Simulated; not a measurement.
# SiTe2 (P-3m1): settings compared

One crystal, SiTe2, is run at these levels: PBE+d4, PBE0+D4; tasks: relaxation of cell and atoms, atomic charges.

Program: an electronic-structure code. These are calculated values, not measurements. Logs are shortened: lines on timing, memory, paths and dates and some standing lists are left out, and cuts for length are marked.

### 1 Starting point

The structure is trigonal, space group P-3m1 (No. 164). The conventional cell has a = 3.800 Å, b = 3.800 Å, c = 7.079 Å, α = 90.00°, β = 90.00°, γ = 120.00°. Around Te (site symmetry 3m) lie 3 Si at 2.72 Å. Around Si (site symmetry -3m) lie 6 Te at 2.72 Å.

The cell comes from a database or a generator and needn't be the stable form of this composition.

### 2 Relaxation of cell and atoms, PBE+d4 (volume scaled by 1.04)

run.py reads:

```python
import json

import ase.io
import numpy as np
from ase.calculators.calculator import CalculationFailed, Calculator
from ase.stress import full_3x3_to_voigt_6_stress
from ase.units import GPa
from ase.optimize import BFGS
from ase.filters import StrainFilter

import dft as az

class DftCalculator(Calculator):
    implemented_properties = ["energy", "free_energy", "forces", "stress", "magmom"]

    def calculate(self, atoms, properties, system_changes):
        super().calculate(atoms, properties, system_changes)
        structure = atoms.copy()
        structure.set_constraint()
        structure.set_momenta(None)
        structure.set_masses(None)
        outcome = (
            az.Crystal.from_ase(structure)
            .calculation()
            .basis(xc_grid=2)
            .kpoints(7, 7, 3)
            .functional("pbe", dispersion="d4")
            .pseudopotentials(kind="paw", core="small")
            .scf(tolerance=2e-10)
            .occupations(method="cold", width=0.05)
            .forces()
            .stress()
            .run(threads=2)
        )
        if not outcome.report["converged"]:
            raise CalculationFailed("SCF not converged")
        report = outcome.report
        self.results = {
            "free_energy": report["lagrangian_ev"],
            "energy": report["lagrangian_ev"],
            "forces": np.array(report["forces_ev_ang"]),
            "stress": -GPa * full_3x3_to_voigt_6_stress(report["stress_gpa"]),
            "magmom": report["magnetization_mub"],
        }

np.set_printoptions(precision=5, suppress=True, linewidth=110)
atoms = ase.io.read("SiTe2.cif")
atoms.info.pop("occupancy", None)
atoms.calc = DftCalculator()
BFGS(StrainFilter(atoms)).run(fmax=0.01, steps=30)
print(f"final energy {atoms.get_potential_energy():.6f} eV, volume {atoms.get_volume() / len(atoms):.4f} A^3/atom")
print("stress (GPa)", atoms.get_stress() / GPa)
print("cell (A)", atoms.cell[:], "scaled positions", atoms.get_scaled_positions(wrap=False), sep="\n")
```

SiTe2.cif reads:

```cif
data_SiTe2
_cell_length_a 3.85048230
_cell_length_b 3.85048230
_cell_length_c 7.17224296
_cell_angle_alpha 90.00000000
_cell_angle_beta 90.00000000
_cell_angle_gamma 120.00000000
_space_group_name_H-M_alt 'P-3m1'
_space_group_name_Hall '-P 3 2"'
_space_group_IT_number 164
loop_
_space_group_symop_operation_xyz
'x,y,z'
'-x,-y,-z'
'-y,x-y,z'
'y,-x+y,-z'
'-x+y,-x,z'
'x-y,x,-z'
'y,x,-z'
'-y,-x,z'
'x-y,-y,-z'
'-x+y,y,z'
'-x,-x+y,-z'
'x,x-y,z'
loop_
_atom_site_label
_atom_site_type_symbol
_atom_site_symmetry_multiplicity
_atom_site_Wyckoff_symbol
_atom_site_fract_x
_atom_site_fract_y
_atom_site_fract_z
_atom_site_occupancy
Te1 Te 2 d 0.6666666667 0.3333333333 0.2265916000 1
Si1 Si 1 a 0.0000000000 0.0000000000 0.0000000000 1
```

Potentials or basis: built-in PAW small core.

Run with:

```bash
python run.py
```

The program printed:

```text
DeckWarning: basis.ecutwfc = 420 eV, auto-derived from the records' recommended cutoffs: set by Te (normal level)
DeckWarning: of Si the run reads no dataset of the core that `hamiltonian.pseudopotentials.core` asks for: this build lists none beside the file that it uses, or the input names that file
PlacementWarning: RAYON_NUM_THREADS=2 ignored (pool sized by the plan → 2); use plan(threads=…)
      Step          Energy          fmax
BFGS:    0   -14596.842453        3.493198
BFGS:    1   -14596.911538        0.970111
BFGS:    2   -14596.916379        0.104924
BFGS:    3   -14596.916448        0.015058
BFGS:    4   -14596.916449        0.002197
final energy -14596.916449 eV, volume 28.7035 A^3/atom
stress (GPa) [-0.00063 -0.00063 -0.00399 -0.      -0.      -0.     ]
cell (A)
[[ 3.74296 -0.      -0.     ]
 [-1.87148  3.2415   0.     ]
 [-0.       0.       7.09733]]
scaled positions
[[0.66667 0.33333 0.22659]
 [0.33333 0.66667 0.77341]
 [0.      0.      0.     ]]
```

engine_input.yaml:

```text
crystal:
  lattice:
    - [3.8504823, 0.0, 0.0]
    - [-1.925241149999999, 3.334615488622334, 0.0]
    - [0.0, 0.0, 7.17224296]
  atoms:
    - { symbol: Te, position: [0.6666666667, 0.33333333330000003, 0.2265916] }
    - { symbol: Te, position: [0.3333333333, 0.6666666667, 0.7734084] }
    - { symbol: Si, position: [0.0, 0.0, 0.0] }
basis:
  xc_grid: 2
kpoints:
  mp_grid:
    grid: [7, 7, 3]
hamiltonian:
  xc: pbe
  dispersion: d4
  pseudopotentials:
    kind: paw
    core: small
scf:
  convergence:
    dr2_threshold: 2.0e-10
  occupations:
    method: cold
    width: 0.05
output:
  forces: true
  stress: true
```

Run time: 7.2 s. Hardware: 2 threads of Arm Neoverse V1, shared host; peak memory 0.49 GiB.

What came out:

```yaml
Free_energy: -14596.9164 eV
Relaxed_volume: 28.70 Å³/atom
Relaxed_cell: a = 3.743 Å, b = 3.743 Å, c = 7.097 Å, α = 90.00°, β = 90.00°, γ = 120.00°
Space_group_after_relaxing_to_0.05_Å: P-3m1 (No. 164)
Energy_gained_by_relaxing: 24.7 meV/atom
Ionic_steps: 5
Pressure_after_relaxing: 0.0 GPa
Largest_force_after_relaxing: 0.236 eV/Å
```

Forces in eV/Å, atoms in the order of the input:
```
Te   0.000  0.000  0.236
Te   0.000  0.000 -0.236
Si   0.000  0.000  0.000
```

Step by step:
| step | energy change (eV) | largest force (eV/Å) | pressure (GPa) | volume (Å³) |
| --- | --- | --- | --- | --- |
| 1 | 0.0000 | 0.1270 | -3.39 | 92.09 |
| 2 | -0.0691 | 0.4057 | 1.06 | 84.61 |
| 3 | -0.0739 | 0.2354 | -0.09 | 86.24 |
| 4 | -0.0740 | 0.2384 | 0.00 | 86.11 |
| 5 | -0.0740 | 0.2359 | 0.00 | 86.11 |

Final structure:
```
Te Si
1.0
     3.74296    0.00000    0.00000
    -1.87148    3.24150    0.00000
     0.00000    0.00000    7.09733
Te Si
2 1
Direct
  0.66667 0.33333 0.22659
  0.33333 0.66667 0.77341
  0.00000 0.00000 0.00000
```

### 3 Atomic charges, PBE0+D4

run.py reads:

```python
import json

import ase.io
import numpy as np

import dft as az

atoms = ase.io.read("POSCAR", format="vasp")

calculation = (
    az.Crystal.from_ase(atoms)
    .calculation()
    .kpoints(4, 4, 2)
    .functional("pbe0", dispersion="d4")
    .pseudopotentials(kind="paw")
    .occupations(method="fermi_dirac", width=0.1)
    .populations(orbitals="intrinsic")
    .bader_charges()
    .forces()
    .stress()
    .band_table(publish=True)
)
outcome = calculation.run(threads=2, events_out="events.jsonl")

report = outcome.report
for line in open("events.jsonl"):
    event = json.loads(line)
    if event["event"] == "scf_iter":
        d = event["data"]
        print(f"SCF {d['iter']:3d}  HF = {d['harris_foulkes_ev']:.6f} eV  dr2 = {d['dr2_ev']:.2e} eV")
    elif event["event"] in ("relax_step", "md_step"):
        d = event["data"]
        print(f"{event['event']} {d['step']:3d}  E = {d['lagrangian_ev']:.6f} eV")
np.set_printoptions(precision=5, suppress=True, linewidth=110)
print("converged:", report["converged"], "after", report["n_iterations"], "iterations")
print(f"free energy {report['free_energy_ev']:.6f} eV, Fermi level {report['fermi_energy_ev']:.4f} eV")
for key in ("band_edges_ev", "magnetization_mub", "site_moments_mub", "site_moments_nc_mub", "forces_ev_ang",
                "stress_gpa"):
    if report.get(key) is not None:
        print(key, np.array(report[key]), sep="\n")
```

POSCAR reads:

```
SiTe2
1.0
    3.8004703723      0.0000000000      0.0000000000
   -1.9002351861      3.2913038887      0.0000000000
    0.0000000000      0.0000000000      7.0790864000
Te Si
2 1
Direct
    0.6666666667      0.3333333333      0.2265916000
    0.3333333333      0.6666666667      0.7734084000
    0.0000000000      0.0000000000      0.0000000000
```

Potentials or basis: built-in PAW.

Run with:

```bash
python run.py
```

Wall time 51 s (2 threads of Arm Neoverse V1, shared host); peak memory 0.96 GiB.

The run converged. Its results:

```yaml
Free_energy: -14604.3053 eV
Pressure: -2.7 GPa
Largest_force: 0.159 eV/Å
Band_gap_on_the_k_mesh: none (metal or under the smearing width)
Bader_charges: Te -0.40; Si +0.79 e
```

Forces on the atoms (eV/Å):
```
Te   0.000  0.000 -0.159
Te   0.000  0.000  0.159
Si   0.000  0.000  0.000
```

Stress tensor (GPa, compression positive):
```
-2.57  0.00  0.00
 0.00 -2.57  0.00
 0.00  0.00 -3.09
```

Levels at points of the mesh, in eV from the Fermi level:
| k point | band 15 | band 16 | band 17 | band 18 | band 19 | band 20 | band 21 | band 22 |
| --- | --- | --- | --- | --- | --- | --- | --- | --- |
| (0.00, 0.00, 0.00) | -1.04 | -1.04 | -0.21 | -0.21 | 1.93 | 4.25 | 4.43 | 4.43 |
| (0.00, 0.00, -0.50) | -1.09 | -1.09 | 0.24 | 0.24 | 2.75 | 4.09 | 4.26 | 4.26 |
| (0.00, -0.50, 0.00) | -3.91 | -3.51 | -2.13 | -0.80 | 0.42 | 3.88 | 4.99 | 5.43 |
| (0.00, -0.50, -0.50) | -3.45 | -3.25 | -1.67 | -0.99 | -0.53 | 3.67 | 4.61 | 5.09 |

Caveat: the k mesh is coarse (spacing up to 0.48 Å⁻¹), so the values aren't converged, least of all with exact exchange; the PAW data sets were made with another functional, which shifts forces and pressure a little; the thresholds are loose for stress.
